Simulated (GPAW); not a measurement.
NbRu in GPAW: tuning density mixer

NbRu:

```xyz
2
Lattice="3.0000 0.0000 0.0000 0.0000 3.0000 0.0000 0.0000 0.0000 3.3800" Properties=species:S:1:pos:R:3 pbc="T T T"
Ru    1.5000    1.5000    1.6900
Nb    0.0000    0.0000    0.0000
```

```yaml
Program: GPAW 26.7.0
Task: tuning run
Functional: PBE
Potentials_or_basis: GPAW PAW data sets (gpaw-data 1.2.1)
Cutoff: 600 eV
Basis: pw
k_mesh: 7 × 7 × 6
Occupations: fermi-dirac, width 0.05 eV
Spin: no spin polarisation
```

These are the settings of the first run; the series varies density mixer, with any setting tied to it.

Hardware: 1 thread of Arm Neoverse N1.

| density mixer | energy less the last converged row (meV/atom) | SCF cycles | wall time (s) | peak memory (GiB) |
| --- | --- | --- | --- | --- |
| default | 0.00 | 10 | 35 | 0.16 |
| pulay | 0.00 | 12 | 41 | 0.16 |
| pulay beta=0.02 nmaxold=8 weight=100.0 | 0.00 | 15 | 50 | 0.16 |
| pulay beta=0.25 nmaxold=5 weight=1.0 | 0.00 | 11 | 36 | 0.16 |
| msr1 nmaxold=20 | 0.00 | 10 | 34 | 0.16 |
| msr1 beta=0.15 | 0.00 | 10 | 35 | 0.16 |
| pulay beta=0.15 nmaxold=20 weight=50.0 | 0.00 | 12 | 39 | 0.16 |
| msr1 weight=1.0 | 0.00 | 10 | 35 | 0.16 |
| msr1 weight=100.0 beta=0.02 | 0.00 | 10 | 35 | 0.16 |

Fastest here: msr1 nmaxold=20 (34 s), level within noise with default, pulay, pulay beta=0.25 nmaxold=5 weight=1.0, msr1 beta=0.15, pulay beta=0.15 nmaxold=20 weight=50.0, msr1 weight=1.0, msr1 weight=100.0 beta=0.02; slowest of those that converged: pulay beta=0.02 nmaxold=8 weight=100.0 (50 s). These are single runs, one after another on one machine, so differences under about a fifth mean little.
